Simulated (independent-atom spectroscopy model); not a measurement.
Line intensities are computed for a thin foil, without absorption or detector efficiency. Only a fixed set of main lines is modelled (Kα, Kβ; from Sc Lℓ, Lη, Lα, Lβ1-4,6,15, Lγ1-3; from Gd Mα and Mβ, which are rough), and Siegbahn partners within 80 eV are merged at their weighted mean. Lines under 0.5 % are left out. Conditions: 300 keV beam, spectrum up to 20 keV.

Question: Every element of the compound shows at least one peak. Which elements are present, and in what ratio?

| energy (keV) | relative intensity |
| --- | --- |
| 1.120 | 4.4 |
| 1.155 | 1.7 |
| 1.282 | 94.3 |
| 1.317 | 39.9 |
| 1.384 | 5.6 |
| 1.686 | 3.9 |
| 1.762 | 1.5 |
| 1.922 | 100.0 |
| 1.996 | 42.7 |
| 2.035 | 0.61 |
| 2.068 | 6.4 |
| 2.078 | 0.51 |
| 2.347 | 0.87 |
| 10.532 | 82.8 |
| 11.724 | 12.1 |
| 14.933 | 60.8 |
| 16.734 | 9.8 |
| 17.013 | 1.3 |

In this model the signal per atom, relative to the largest, is 0.943 for the peak at 1.282, 1.00 for the peak at 1.922.

Answer: YAs. Assignments: 1.120 As Lℓ, 1.155 As Lη, 1.282 As Lα1,2, 1.317 As Lβ1, 1.384 As Lβ3,4, 1.686 Y Lℓ, 1.762 Y Lη, 1.922 Y Lα1,2, 1.996 Y Lβ1, 2.035 Y Lβ6, 2.068 Y Lβ3,4, 2.078 Y Lβ2,15, 2.347 Y Lγ2,3, 10.532 As Kα1,2, 11.724 As Kβ1,3, 14.933 Y Kα1,2, 16.734 Y Kβ1,3, 17.013 Y Kβ2. Intensity over signal per atom gives As 94.3/0.943 ≈ 100, Y 100.0/1.00 ≈ 100, in the ratio 1 : 1.
